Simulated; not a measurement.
Ionic part of the dielectric constant of TlCl at 4 GPa, mode by mode

The calculation used DFT LDA, scalar-relativistic, plane waves, PAW. Cutoff 420 eV, 8×8×8 k-points (Γ-centred), fixed occupations. No spin polarisation. Phonons by linear response, acoustic sum rule imposed.

The structure is cubic, space group Fm-3m (No. 225). Conventional cell: a = 5.983 Å, b = 5.983 Å, c = 5.983 Å, α = 90.00°, β = 90.00°, γ = 90.00°. Tl (site symmetry m-3m) has 6 Cl at 2.99 Å as nearest neighbours. Cl (site symmetry m-3m) has 6 Tl at 2.99 Å as nearest neighbours.

Spin–orbit coupling is left out, which matters for heavy elements. The run warned that the force constants aren't converged on this k mesh, so the frequencies and all that is formed from them are rough.

The primitive cell has V = 53.55 Å³ and ε∞,yy = 6.154. Each polar mode adds Δε = (4.92064×10⁷/V)·S/ν² along y, with S its oscillator strength in e²/amu, ν in cm⁻¹ and V in Å³.

Problem. From these modes, find each Δε and ε0,yy.
```
ν (cm⁻¹) S_yy (e²/amu)
   121.8         0.1352
```

Solution.
```json
{"ν (cm⁻¹)": "121.8", "Δε": "8.37"}
```

The sum is 8.372, so ε0,yy = 14.53; the run's tensor has 14.53.

Problem. Where do the longitudinal modes lie for a wave vector along y?

Solution. At 187 cm⁻¹. The Lyddane–Sachs–Teller product Π(ν_LO/ν_TO)² = 2.36 matches ε0/ε∞ = 2.36.

This rock-salt form isn't the usual stable structure of the compound at low pressure.

The LDA phonon run behind this needed 32 s of wall time on one thread (processor not recorded). The program was a development build.
